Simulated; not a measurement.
KFeF₃ (Pm-3m)

All numbers are calculated (PBE+U, U_eff = 4.0 eV (Dudarev form) on Fe d, fully localised double counting, collinear spin, scalar-relativistic, 420 eV, PAW set soft_2, 5×5×5 mesh, Gaussian smearing of 0.05 eV) with a plane-wave PAW code.

```xyz
5
Lattice="4.1198 0.0000 0.0000 0.0000 4.1198 0.0000 0.0000 0.0000 4.1198" Properties=species:S:1:pos:R:3 pbc="T T T"
K     2.0599    2.0599    2.0599
Fe    0.0000    0.0000    0.0000
F     2.0599    0.0000    0.0000
F     0.0000    2.0599    0.0000
F     0.0000    0.0000    2.0599
```

The structure is that of a cell as deposited in COD, unrelaxed.

Cell and atoms stay fixed. Atoms count from 1 in the text and from 0 in parts of the program's output.

Two runs on this cell converged from different starts. The ends of their outputs, energies left out (λ are the eigenvalues of a shell's occupation matrix):

Run A:

```
Magnetization: 4.0000 μB (25.0000 up, 21.0000 down)
Absolute magnetization: 4.0091 μB (∫|ρ↑−ρ↓|, with the PAW one-centre terms)
Per-site moments (μB) at R_I (Å): [(-0.00023, 1.20167), (3.46121, 0.84971), (0.05883, 0.84971), (0.04942, 0.84971), (0.05883, 0.84971)]
Fermi energy:    7.840014 eV
--- Forces (eV/Å), atoms counted from 1 ---
  atom   1  K      0.00000000     0.00000000     0.00000000
  atom   2  Fe     0.00000000     0.00000000     0.00000000
  atom   3  F      0.00000000     0.00000000     0.00000000
  atom   4  F      0.00000000     0.00000000     0.00000000
  atom   5  F      0.00000000     0.00000000     0.00000000
--- Stress (GPa, compression-positive) ---
        3.867487       0.000000      -1.146173
        0.000000       5.721338       0.000000
       -1.146173       0.000000       3.867487
  P = ⅓ Tr σ = 4.4854 GPa (44.854 kbar)
--- Löwdin populations: 5 sites ---
  site symbol       q [e]    m [muB]
     0      K      8.1836     0.0016
     1     Fe     14.6004     3.7635
     2      F      7.6837     0.0774
     3      F      7.6873     0.0674
     4      F      7.6837     0.0774
--- Occupation matrices: 1 shell (run DFT+U table (all-electron-ortho-atomic); ε = 9.67e-5) ---
  Fe1 d_3D up     Tr n = 4.9890  λ = 0.996 0.996 0.999 0.999 0.999
  Fe1 d_3D dn     Tr n = 1.2156  λ = 0.029 0.031 0.077 0.082 0.995
```

Run B:

```
Magnetization: 0.0000 μB (23.0000 up, 23.0000 down)
Absolute magnetization: 2.1473 μB (∫|ρ↑−ρ↓|, with the PAW one-centre terms)
Per-site moments (μB) at R_I (Å): [(0.00010, 1.20167), (0.00592, 0.84971), (-0.01502, 0.84971), (-0.01504, 0.84971), (-0.02577, 0.84971)]
Fermi energy:    8.058002 eV
--- Forces (eV/Å), atoms counted from 1 ---
  atom   1  K      0.00000000     0.00000000     0.00000000
  atom   2  Fe     0.00000000     0.00000000     0.00000000
  atom   3  F      0.00000000     0.00000000     0.00000000
  atom   4  F      0.00000000     0.00000000     0.00000000
  atom   5  F      0.00000000     0.00000000     0.00000000
--- Stress (GPa, compression-positive) ---
       11.809879       0.000000       0.000000
        0.000000      11.805886       0.000000
        0.000000       0.000000       2.373104
  P = ⅓ Tr σ = 8.6630 GPa (86.630 kbar)
--- Löwdin populations: 5 sites ---
  site symbol       q [e]    m [muB]
     0      K      8.1841     0.0011
     1     Fe     14.5874     0.0756
     2      F      7.6993    -0.0186
     3      F      7.6993    -0.0186
     4      F      7.6683    -0.0384
--- Occupation matrices: 1 shell (run DFT+U table (all-electron-ortho-atomic); ε = 7.26e-3) ---
  Fe1 d_3D up     Tr n = 3.1281  λ = 0.033 0.105 0.992 0.999 0.999
  Fe1 d_3D dn     Tr n = 3.0624  λ = 0.036 0.036 0.995 0.996 0.999
```

Question: Which run lies higher in energy, by how much, and why?

Answer: Run B, by 597.3 meV/atom. Run B has 6 filled d spin orbitals, 0 more of one spin than of the other, a gap of 1.02 eV, no net moment on any site and yet an absolute magnetisation of 2.1 μB: the two spins hold equal charge in differently shaped orbitals; run A has 6 d electrons in filled orbitals, 4 of them unpaired, the high-spin filling, a gap of 2.94 eV and a whole-number cell moment of 4 μB, as a collinear insulator must have. On Fe2, N↑ − N↓ is 0.07 in size in run B against 3.77 in run A: with fewer parallel spins, run B lacks part of the exchange energy behind Hund's first rule. With J = 0 the Hubbard energy is (U/2) Σ λ(1 − λ), a penalty on fractional natural occupations. The sums Σ λ(1 − λ) over the cell's shells are 0.22 for run A and 0.22 for run B, which at U/2 = 2.00 eV give 0.44 and 0.43 eV per cell. The two differ by 0.01 eV, within U times the program's tolerance on the occupations (0.007), so the Hubbard term itself makes little of the difference of 2.99 eV per cell, though U shapes both states.

With one Fe ion in the cell, Fe moments can't oppose each other.

In the lower state the fixed cell carries a pressure of 4.5 GPa (the cell is smaller than this level of theory would relax to); relaxing would change energies and could change the order of close states.

Run B started from: random orbitals: single harmonics, lower spin (3+3 electrons), moments Fe2 0.30 μB, occupations held for 12 iterations. Run A started from atoms, default search, moments Fe2 4.00 μB. At this level the cell was started in 11 ways. Run A holds the lowest state found for this cell, which doesn't make it the ground state. U is one value of a scan, not fitted to this compound, so the states needn't resemble the real material's. A gap on the mesh alone may shrink between mesh points.

Cost: 11 timed runs behind this (inputs of 5 atoms) needed 3.1 to 97 s of wall time each (median 14 s), on 4 threads of Intel Xeon at 2.7 GHz. Launch command: `dft run input.yaml --threads 4 --pin off --max-ram 6144MiB --backend cpu --events-out ev --progress --plain --runs-dir out`. The hosts were shared with other jobs. The program was a development build.
